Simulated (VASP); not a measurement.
The system is TlBr.

```
Tl Br
1.0
     0.00000    3.34204    3.34204
     3.34204    0.00000    3.34204
     3.34204    3.34204    0.00000
Tl Br
1 1
Cartesian
  0.0000 0.0000 0.0000
  3.3420 3.3420 3.3420
```

The cell comes from a database or a generator and needn't be the stable form of this composition.

- Program: VASP 6.6.1
- Task: relaxation of cell and atoms
- Functional: PBE
- Dispersion: D3(BJ)
- Potentials or basis: VASP PAW PBE potentials, release 64 (Tl_d, Br)
- Cutoff: 600 eV
- k mesh: 8 × 8 × 8
- Occupations: gaussian, width 0.02 eV
- Spin: no spin polarisation

At the start: pressure 1.3 GPa; volume 37.33 Å³/atom.

Task: Where does the relaxation end?

Result: Over 12 steps the energy falls by 9.9 meV/atom and the volume is 38.90 Å³/atom (+4.2 %); space group Fm-3m (No. 225, to 0.05 Å).

The path:
| step | energy change (eV) | largest force (eV/Å) | pressure (GPa) | volume (Å³) |
| --- | --- | --- | --- | --- |
| 1 | 0.0000 | 0.0000 | 1.32 | 74.66 |
| 2 | -0.0197 | 0.0000 | -0.15 | 78.02 |
| 3 | -0.0198 | 0.0000 | -0.04 | 77.87 |
| 4 | -0.0198 | 0.0000 | 0.03 | 77.77 |
| 5 | -0.0198 | 0.0000 | 0.04 | 77.77 |
| 6 | -0.0198 | 0.0000 | 0.02 | 77.78 |
| 7 | -0.0198 | 0.0000 | 0.02 | 77.78 |
| 8 | -0.0198 | 0.0000 | 0.02 | 77.78 |
| 9 | -0.0198 | 0.0000 | 0.03 | 77.78 |
| 10 | -0.0198 | 0.0000 | 0.03 | 77.78 |
| 11 | -0.0198 | 0.0000 | 0.03 | 77.79 |
| 12 | -0.0198 | 0.0000 | 0.01 | 77.79 |

Final structure:
```cif
data_structure
_symmetry_space_group_name_H-M 'P 1'
_symmetry_Int_Tables_number 1
_cell_length_a 4.7916
_cell_length_b 4.7916
_cell_length_c 4.7916
_cell_angle_alpha 60.000
_cell_angle_beta 60.000
_cell_angle_gamma 60.000
_cell_volume 77.79
loop_
_atom_site_label
_atom_site_type_symbol
_atom_site_fract_x
_atom_site_fract_y
_atom_site_fract_z
_atom_site_occupancy
Tl1 Tl 0.00000 0.00000 0.00000 1
Br1 Br 0.50000 0.50000 0.50000 1
```

Time and hardware: the PBE+D3(BJ) cell relaxation behind this (2 atoms in its input) took 97 s on one MPI rank of AMD EPYC 9R14 (Zen 4). The command was `mpirun -np 1 vasp_std > vasp.out`. The host was shared, so the time is rough.
